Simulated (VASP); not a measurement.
# CeH2 (Fm-3m) in VASP: a series of runs, part 3 of 9

VASP 6.6.1.

### 18 Equation of state, PBE, collinear spin, ferromagnetic start, 14.12 Å³/atom

INCAR

```
PREC = Accurate
ENCUT = 700
EDIFF = 1E-6
ISMEAR = 0
SIGMA = 0.05
LREAL = False
LASPH = True
NELM = 100
ALGO = Normal
ISIF = 2
LWAVE = False
LCHARG = False
ISPIN = 2
MAGMOM = 1 0 0
LORBIT = 11
LMAXMIX = 6
GGA = PE
ADDGRID = False
```

KPOINTS

```
regular mesh
0
Gamma
  2 2 2
```

POSCAR

```
CeH2
1.0
    0.0000000000      2.7667657464      2.7667657464
    2.7667657464      0.0000000000      2.7667657464
    2.7667657464      2.7667657464      0.0000000000
Ce H
1 2
Direct
    0.0000000000      0.0000000000      0.0000000000
    0.7500000000      0.7500000000      0.7500000000
    0.2500000000      0.2500000000      0.2500000000
```

Potentials or basis: VASP PAW PBE potentials, release 64 (Ce, H).

Started as:

```sh
cat potpaw_PBE.64/Ce/POTCAR potpaw_PBE.64/H/POTCAR > POTCAR
mpirun -np 1 vasp_std > vasp.out
```

It took 16 s on 1 thread of Intel Xeon 6975P-C (Granite Rapids), shared host; peak memory 0.24 GiB.

The run converged, but some of its settings lie outside the range that counts as converged, so its numbers aren't taken as properties of the crystal.

What came out:

```
Free energy                                           : -14.0201 eV
Pressure                                              : 2.9 GPa
Band gap on the k mesh                                : none (metal or under the smearing width)
Net moment                                            : 1.25 μB per cell
Site moments                                          : Ce +1.09; H -0.01 μB
Valence electrons inside the program's atomic spheres : Ce 9.58; H 0.57
```

Caveat: the k mesh is coarse (spacing up to 0.98 Å⁻¹), so the values aren't converged; the magnetic or orbital state may not be the lowest; spin-orbit coupling is left out, which moves the levels of the heavy elements; without U or exact exchange the f levels are misplaced, which can close gaps and shift moments and volumes.

### 19 Equation of state, PBE, collinear spin, ferromagnetic start, 14.99 Å³/atom

INCAR is that of step 18.

KPOINTS is that of step 18.

POSCAR

```
CeH2
1.0
    0.0000000000      2.8226750672      2.8226750672
    2.8226750672      0.0000000000      2.8226750672
    2.8226750672      2.8226750672      0.0000000000
Ce H
1 2
Direct
    0.0000000000      0.0000000000      0.0000000000
    0.7500000000      0.7500000000      0.7500000000
    0.2500000000      0.2500000000      0.2500000000
```

Started as:

```sh
cat potpaw_PBE.64/Ce/POTCAR potpaw_PBE.64/H/POTCAR > POTCAR
mpirun -np 1 vasp_std > vasp.out
```

Run time: 17 s. Hardware: 1 thread of Intel Xeon 6975P-C (Granite Rapids), shared host; peak memory 0.25 GiB.

The run converged, but some of its settings lie outside the range that counts as converged, so its numbers aren't taken as properties of the crystal.

What came out:

* Free energy: -14.0470 eV
* Pressure: -0.6 GPa
* Band gap on the k mesh: none (metal or under the smearing width)
* Net moment: 1.25 μB per cell
* Site moments: Ce +1.11; H -0.01 μB
* Valence electrons inside the program's atomic spheres: Ce 9.55; H 0.56

Caveat: the k mesh is coarse (spacing up to 0.96 Å⁻¹), so the values aren't converged; the magnetic or orbital state may not be the lowest; spin-orbit coupling is left out, which moves the levels of the heavy elements; without U or exact exchange the f levels are misplaced, which can close gaps and shift moments and volumes.

### 20 Equation of state, PBE, collinear spin, ferromagnetic start, 14.12 Å³/atom

INCAR, as its differences from that of step 19:

```diff
@@ -1,3 +1,3 @@
 PREC = Accurate
-ENCUT = 700
+ENCUT = 400
 EDIFF = 1E-6
```

KPOINTS

```
regular mesh
0
Gamma
  3 3 3
```

POSCAR

```
CeH2
1.0
    0.0000000000      2.7667657464      2.7667657464
    2.7667657464      0.0000000000      2.7667657464
    2.7667657464      2.7667657464      0.0000000000
Ce H
1 2
Direct
    0.0000000000      0.0000000000      0.0000000000
    0.7500000000      0.7500000000      0.7500000000
    0.2500000000      0.2500000000      0.2500000000
```

Started as:

```sh
cat potpaw_PBE.64/Ce/POTCAR potpaw_PBE.64/H/POTCAR > POTCAR
mpirun -np 1 vasp_std > vasp.out
```

Wall time 8.5 s (1 thread of Intel Xeon 6975P-C (Granite Rapids), shared host); peak memory 0.17 GiB.

These settings aren't checked as converged: the numbers below hold their error.

What came out:

```
Free energy                                           : -14.2168 eV
Pressure                                              : -2.9 GPa
Band gap on the k mesh                                : none (metal or under the smearing width)
Net moment                                            : 0.67 μB per cell
Site moments                                          : Ce +0.66; H -0.00 μB
Valence electrons inside the program's atomic spheres : Ce 9.50; H 0.55
```

Caveat: the k mesh is coarse (spacing up to 0.66 Å⁻¹), so the values aren't converged; the magnetic or orbital state may not be the lowest; spin-orbit coupling is left out, which moves the levels of the heavy elements; without U or exact exchange the f levels are misplaced, which can close gaps and shift moments and volumes.

### 21 Equation of state, PBE, collinear spin, ferromagnetic start, 14.99 Å³/atom

INCAR is that of step 20.

KPOINTS is that of step 20.

POSCAR

```
CeH2
1.0
    0.0000000000      2.8226750672      2.8226750672
    2.8226750672      0.0000000000      2.8226750672
    2.8226750672      2.8226750672      0.0000000000
Ce H
1 2
Direct
    0.0000000000      0.0000000000      0.0000000000
    0.7500000000      0.7500000000      0.7500000000
    0.2500000000      0.2500000000      0.2500000000
```

Potentials or basis: VASP PAW PBE potentials, release 64 (Ce, H).

Started as:

```sh
cat potpaw_PBE.64/Ce/POTCAR potpaw_PBE.64/H/POTCAR > POTCAR
mpirun -np 1 vasp_std > vasp.out
```

It took 9.2 s on 1 thread of Intel Xeon 6975P-C (Granite Rapids), shared host; peak memory 0.17 GiB.

The run converged, but some of its settings lie outside the range that counts as converged, so its numbers aren't taken as properties of the crystal.

What came out:

* Free energy: -14.1531 eV
* Pressure: -6.0 GPa
* Band gap on the k mesh: none (metal or under the smearing width)
* Net moment: 0.67 μB per cell
* Site moments: Ce +0.67; H -0.00 μB
* Valence electrons inside the program's atomic spheres: Ce 9.46; H 0.54

Caveat: the k mesh is coarse (spacing up to 0.64 Å⁻¹), so the values aren't converged; the magnetic or orbital state may not be the lowest; spin-orbit coupling is left out, which moves the levels of the heavy elements; without U or exact exchange the f levels are misplaced, which can close gaps and shift moments and volumes.

### 22 Equation of state, PBE, collinear spin, ferromagnetic start, 14.12 Å³/atom

INCAR, as its differences from that of step 21:

```diff
@@ -1,3 +1,3 @@
 PREC = Accurate
-ENCUT = 400
+ENCUT = 250
 EDIFF = 1E-6
```

KPOINTS

```
regular mesh
0
Gamma
  4 4 4
```

POSCAR

```
CeH2
1.0
    0.0000000000      2.7667657464      2.7667657464
    2.7667657464      0.0000000000      2.7667657464
    2.7667657464      2.7667657464      0.0000000000
Ce H
1 2
Direct
    0.0000000000      0.0000000000      0.0000000000
    0.7500000000      0.7500000000      0.7500000000
    0.2500000000      0.2500000000      0.2500000000
```

Started as:

```sh
cat potpaw_PBE.64/Ce/POTCAR potpaw_PBE.64/H/POTCAR > POTCAR
mpirun -np 1 vasp_std > vasp.out
```

Wall time 6.8 s (1 thread of Intel Xeon 6975P-C (Granite Rapids), shared host); peak memory 0.13 GiB.

The run converged, but a check on its numbers failed (symmetry, net force, bounds or a known fault of this set-up), so they aren't taken as properties of the crystal.

Caveat: the k mesh is coarse (spacing up to 0.49 Å⁻¹), so the values aren't converged; the cutoff lies under the usual one of these potentials, so the numbers hold a large basis-set error; the magnetic or orbital state may not be the lowest; spin-orbit coupling is left out, which moves the levels of the heavy elements; without U or exact exchange the f levels are misplaced, which can close gaps and shift moments and volumes.

### 23 Equation of state, PBE, collinear spin, ferromagnetic start, 14.99 Å³/atom

INCAR is that of step 22.

KPOINTS is that of step 22.

POSCAR

```
CeH2
1.0
    0.0000000000      2.8226750672      2.8226750672
    2.8226750672      0.0000000000      2.8226750672
    2.8226750672      2.8226750672      0.0000000000
Ce H
1 2
Direct
    0.0000000000      0.0000000000      0.0000000000
    0.7500000000      0.7500000000      0.7500000000
    0.2500000000      0.2500000000      0.2500000000
```

Started as:

```sh
cat potpaw_PBE.64/Ce/POTCAR potpaw_PBE.64/H/POTCAR > POTCAR
mpirun -np 1 vasp_std > vasp.out
```

It took 7.4 s on 1 thread of Intel Xeon 6975P-C (Granite Rapids), shared host; peak memory 0.15 GiB.

The run converged, but a check on its numbers failed (symmetry, net force, bounds or a known fault of this set-up), so they aren't taken as properties of the crystal.

Caveat: the k mesh is coarse (spacing up to 0.48 Å⁻¹), so the values aren't converged; the cutoff lies under the usual one of these potentials, so the numbers hold a large basis-set error; the magnetic or orbital state may not be the lowest; spin-orbit coupling is left out, which moves the levels of the heavy elements; without U or exact exchange the f levels are misplaced, which can close gaps and shift moments and volumes.

### 24 Equation of state, PBE, collinear spin, ferromagnetic start, 14.12 Å³/atom

INCAR, as its differences from that of step 23:

```diff
@@ -1,3 +1,3 @@
 PREC = Accurate
-ENCUT = 250
+ENCUT = 450
 EDIFF = 1E-6
```

KPOINTS

```
regular mesh
0
Gamma
  3 3 3
```

POSCAR

```
CeH2
1.0
    0.0000000000      2.7667657464      2.7667657464
    2.7667657464      0.0000000000      2.7667657464
    2.7667657464      2.7667657464      0.0000000000
Ce H
1 2
Direct
    0.0000000000      0.0000000000      0.0000000000
    0.7500000000      0.7500000000      0.7500000000
    0.2500000000      0.2500000000      0.2500000000
```

Potentials or basis: VASP PAW PBE potentials, release 64 (Ce, H).

Started as:

```sh
cat potpaw_PBE.64/Ce/POTCAR potpaw_PBE.64/H/POTCAR > POTCAR
mpirun -np 1 vasp_std > vasp.out
```

It took 11 s on 1 thread of Intel Xeon 6975P-C (Granite Rapids), shared host; peak memory 0.18 GiB.

The run converged, but some of its settings lie outside the range that counts as converged, so its numbers aren't taken as properties of the crystal.

Results:

- Free energy: -14.2177 eV
- Pressure: -2.8 GPa
- Band gap on the k mesh: none (metal or under the smearing width)
- Net moment: 0.67 μB per cell
- Site moments: Ce +0.66; H -0.00 μB
- Valence electrons inside the program's atomic spheres: Ce 9.51; H 0.55

Caveat: the k mesh is coarse (spacing up to 0.66 Å⁻¹), so the values aren't converged; the magnetic or orbital state may not be the lowest; spin-orbit coupling is left out, which moves the levels of the heavy elements; without U or exact exchange the f levels are misplaced, which can close gaps and shift moments and volumes.

### 25 Equation of state, PBE, collinear spin, ferromagnetic start, 14.99 Å³/atom

INCAR is that of step 24.

KPOINTS is that of step 24.

POSCAR

```
CeH2
1.0
    0.0000000000      2.8226750672      2.8226750672
    2.8226750672      0.0000000000      2.8226750672
    2.8226750672      2.8226750672      0.0000000000
Ce H
1 2
Direct
    0.0000000000      0.0000000000      0.0000000000
    0.7500000000      0.7500000000      0.7500000000
    0.2500000000      0.2500000000      0.2500000000
```

Started as:

```sh
cat potpaw_PBE.64/Ce/POTCAR potpaw_PBE.64/H/POTCAR > POTCAR
mpirun -np 1 vasp_std > vasp.out
```

It took 9.1 s on 1 thread of Intel Xeon 6975P-C (Granite Rapids), shared host; peak memory 0.18 GiB.

The run converged, but some of its settings lie outside the range that counts as converged, so its numbers aren't taken as properties of the crystal.

What came out:

```yaml
Free_energy: -14.1530 eV
Pressure: -5.9 GPa
Band_gap_on_the_k_mesh: none (metal or under the smearing width)
Net_moment: 0.67 μB per cell
Site_moments: Ce +0.67; H -0.00 μB
Valence_electrons_inside_the_program's_atomic_spheres: Ce 9.47; H 0.54
```

Caveat: the k mesh is coarse (spacing up to 0.64 Å⁻¹), so the values aren't converged; the magnetic or orbital state may not be the lowest; spin-orbit coupling is left out, which moves the levels of the heavy elements; without U or exact exchange the f levels are misplaced, which can close gaps and shift moments and volumes.

### 26 Equation of state, PBE, collinear spin, ferromagnetic start, 14.12 Å³/atom

INCAR, as its differences from that of step 25:

```diff
@@ -1,3 +1,3 @@
 PREC = Accurate
-ENCUT = 450
+ENCUT = 300
 EDIFF = 1E-6
```

KPOINTS

```
regular mesh
0
Gamma
  4 4 4
```

POSCAR

```
CeH2
1.0
    0.0000000000      2.7667657464      2.7667657464
    2.7667657464      0.0000000000      2.7667657464
    2.7667657464      2.7667657464      0.0000000000
Ce H
1 2
Direct
    0.0000000000      0.0000000000      0.0000000000
    0.7500000000      0.7500000000      0.7500000000
    0.2500000000      0.2500000000      0.2500000000
```

Started as:

```sh
cat potpaw_PBE.64/Ce/POTCAR potpaw_PBE.64/H/POTCAR > POTCAR
mpirun -np 1 vasp_std > vasp.out
```

It took 7.1 s on 1 thread of Intel Xeon 6975P-C (Granite Rapids), shared host; peak memory 0.14 GiB.

These settings aren't checked as converged: the numbers below hold their error.

What came out:

* Free energy: -14.2059 eV
* Band gap on the k mesh: none (metal or under the smearing width)
* Net moment: 0.97 μB per cell
* Site moments: Ce +0.84; H -0.01 μB
* Valence electrons inside the program's atomic spheres: Ce 9.52; H 0.55

Caveat: the k mesh is coarse (spacing up to 0.49 Å⁻¹), so the values aren't converged; the cutoff is under 1.25 times the usual one of these potentials, so pressure, stress and relaxed cells hold a basis-set (Pulay) error; the magnetic or orbital state may not be the lowest; spin-orbit coupling is left out, which moves the levels of the heavy elements; without U or exact exchange the f levels are misplaced, which can close gaps and shift moments and volumes.

### 27 Equation of state, PBE, collinear spin, ferromagnetic start, 14.99 Å³/atom

INCAR is that of step 26.

KPOINTS is that of step 26.

POSCAR

```
CeH2
1.0
    0.0000000000      2.8226750672      2.8226750672
    2.8226750672      0.0000000000      2.8226750672
    2.8226750672      2.8226750672      0.0000000000
Ce H
1 2
Direct
    0.0000000000      0.0000000000      0.0000000000
    0.7500000000      0.7500000000      0.7500000000
    0.2500000000      0.2500000000      0.2500000000
```

Potentials or basis: VASP PAW PBE potentials, release 64 (Ce, H).

Started as:

```sh
cat potpaw_PBE.64/Ce/POTCAR potpaw_PBE.64/H/POTCAR > POTCAR
mpirun -np 1 vasp_std > vasp.out
```

It took 7.6 s on 1 thread of Intel Xeon 6975P-C (Granite Rapids), shared host; peak memory 0.15 GiB.

These settings aren't checked as converged: the numbers below hold their error.

What came out:

* Free energy: -14.1511 eV
* Band gap on the k mesh: none (metal or under the smearing width)
* Net moment: 0.97 μB per cell
* Site moments: Ce +0.86; H -0.01 μB
* Valence electrons inside the program's atomic spheres: Ce 9.48; H 0.54

Caveat: the k mesh is coarse (spacing up to 0.48 Å⁻¹), so the values aren't converged; the cutoff is under 1.25 times the usual one of these potentials, so pressure, stress and relaxed cells hold a basis-set (Pulay) error; the magnetic or orbital state may not be the lowest; spin-orbit coupling is left out, which moves the levels of the heavy elements; without U or exact exchange the f levels are misplaced, which can close gaps and shift moments and volumes.

### 28 Equation of state, PBE, collinear spin, ferromagnetic start, 14.12 Å³/atom

INCAR, as its differences from that of step 27:

```diff
@@ -1,3 +1,3 @@
 PREC = Accurate
-ENCUT = 300
+ENCUT = 550
 EDIFF = 1E-6
```

KPOINTS

```
regular mesh
0
Gamma
  3 3 3
```

POSCAR

```
CeH2
1.0
    0.0000000000      2.7667657464      2.7667657464
    2.7667657464      0.0000000000      2.7667657464
    2.7667657464      2.7667657464      0.0000000000
Ce H
1 2
Direct
    0.0000000000      0.0000000000      0.0000000000
    0.7500000000      0.7500000000      0.7500000000
    0.2500000000      0.2500000000      0.2500000000
```

Started as:

```sh
cat potpaw_PBE.64/Ce/POTCAR potpaw_PBE.64/H/POTCAR > POTCAR
mpirun -np 1 vasp_std > vasp.out
```

Wall time 11 s (1 thread of Intel Xeon 6975P-C (Granite Rapids), shared host); peak memory 0.19 GiB.

The run converged, but some of its settings lie outside the range that counts as converged, so its numbers aren't taken as properties of the crystal.

What came out:

* Free energy: -14.2190 eV
* Pressure: -2.3 GPa
* Band gap on the k mesh: none (metal or under the smearing width)
* Net moment: 0.67 μB per cell
* Site moments: Ce +0.66; H -0.00 μB
* Valence electrons inside the program's atomic spheres: Ce 9.52; H 0.55

Caveat: the k mesh is coarse (spacing up to 0.66 Å⁻¹), so the values aren't converged; the magnetic or orbital state may not be the lowest; spin-orbit coupling is left out, which moves the levels of the heavy elements; without U or exact exchange the f levels are misplaced, which can close gaps and shift moments and volumes.

### 29 Equation of state, PBE, collinear spin, ferromagnetic start, 14.99 Å³/atom

INCAR is that of step 28.

KPOINTS is that of step 28.

POSCAR

```
CeH2
1.0
    0.0000000000      2.8226750672      2.8226750672
    2.8226750672      0.0000000000      2.8226750672
    2.8226750672      2.8226750672      0.0000000000
Ce H
1 2
Direct
    0.0000000000      0.0000000000      0.0000000000
    0.7500000000      0.7500000000      0.7500000000
    0.2500000000      0.2500000000      0.2500000000
```

Started as:

```sh
cat potpaw_PBE.64/Ce/POTCAR potpaw_PBE.64/H/POTCAR > POTCAR
mpirun -np 1 vasp_std > vasp.out
```

Run time: 10 s. Hardware: 1 thread of Intel Xeon 6975P-C (Granite Rapids), shared host; peak memory 0.2 GiB.

These settings aren't checked as converged: the numbers below hold their error.

Results:

- Free energy: -14.1554 eV
- Pressure: -5.4 GPa
- Band gap on the k mesh: none (metal or under the smearing width)
- Net moment: 0.67 μB per cell
- Site moments: Ce +0.67; H -0.00 μB
- Valence electrons inside the program's atomic spheres: Ce 9.48; H 0.54

Caveat: the k mesh is coarse (spacing up to 0.64 Å⁻¹), so the values aren't converged; the magnetic or orbital state may not be the lowest; spin-orbit coupling is left out, which moves the levels of the heavy elements; without U or exact exchange the f levels are misplaced, which can close gaps and shift moments and volumes.

### 30 Equation of state, PBE, collinear spin, ferromagnetic start, 14.12 Å³/atom

INCAR, as its differences from that of step 29:

```diff
@@ -1,3 +1,3 @@
 PREC = Accurate
-ENCUT = 550
+ENCUT = 250
 EDIFF = 1E-6
```

KPOINTS

```
regular mesh
0
Gamma
  5 5 5
```

POSCAR

```
CeH2
1.0
    0.0000000000      2.7667657464      2.7667657464
    2.7667657464      0.0000000000      2.7667657464
    2.7667657464      2.7667657464      0.0000000000
Ce H
1 2
Direct
    0.0000000000      0.0000000000      0.0000000000
    0.7500000000      0.7500000000      0.7500000000
    0.2500000000      0.2500000000      0.2500000000
```

Potentials or basis: VASP PAW PBE potentials, release 64 (Ce, H).

Started as:

```sh
cat potpaw_PBE.64/Ce/POTCAR potpaw_PBE.64/H/POTCAR > POTCAR
mpirun -np 1 vasp_std > vasp.out
```

Run time: 8.2 s. Hardware: 1 thread of Intel Xeon 6975P-C (Granite Rapids), shared host; peak memory 0.13 GiB.

The run converged, but a check on its numbers failed (symmetry, net force, bounds or a known fault of this set-up), so they aren't taken as properties of the crystal.

Caveat: the k mesh is coarse (spacing up to 0.39 Å⁻¹), so the values aren't converged; the cutoff lies under the usual one of these potentials, so the numbers hold a large basis-set error; the magnetic or orbital state may not be the lowest; spin-orbit coupling is left out, which moves the levels of the heavy elements; without U or exact exchange the f levels are misplaced, which can close gaps and shift moments and volumes.

(Continued in part 4 of 9.)
